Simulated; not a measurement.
Input of a run:

The input input.yaml:

```yaml
crystal:
  lattice:
    - [3.11012508, 0.0, 0.0]
    - [0.0, 3.11012508, 0.0]
    - [0.0, 0.0, 3.11012508]
  atoms:
    - { symbol: Pd, position: [0.5, 0.5, 0.5] }
    - { symbol: Mn, position: [0.0, 0.0, 0.0], spin: 4.0 }
hamiltonian:
  xc: pbe
  pseudopotentials: { kind: paw }
magnetization:
  spin_polarized: true
kpoints:
  mp_grid: { grid: [9, 9, 9] }
scf:
  occupations: { method: gaussian, width: 0.018 }
output:
  forces: true
  stress: true
  eigenvalues: true
  write_density: true
  write_potential: true
  elf: true
  volumetric_format: npy
```

Potentials or basis: built-in PAW.

Command:

```bash
$ dft run input.yaml --threads 2 --pin off --max-ram 5632MiB --backend cpu --events-out ev --progress --plain --runs-dir out
```

(1) Predict the pressure.

(2) Estimate the site moments.

Results:

(1) 0.7 GPa.

(2) Pd +0.31; Mn +3.87 μB.

The PBE single point behind this (2 atoms in its input) took 3.5 s of wall time on 2 threads of Arm Neoverse V1, with a peak memory of 0.34 GiB. The host was shared with other jobs. The program was a development build.
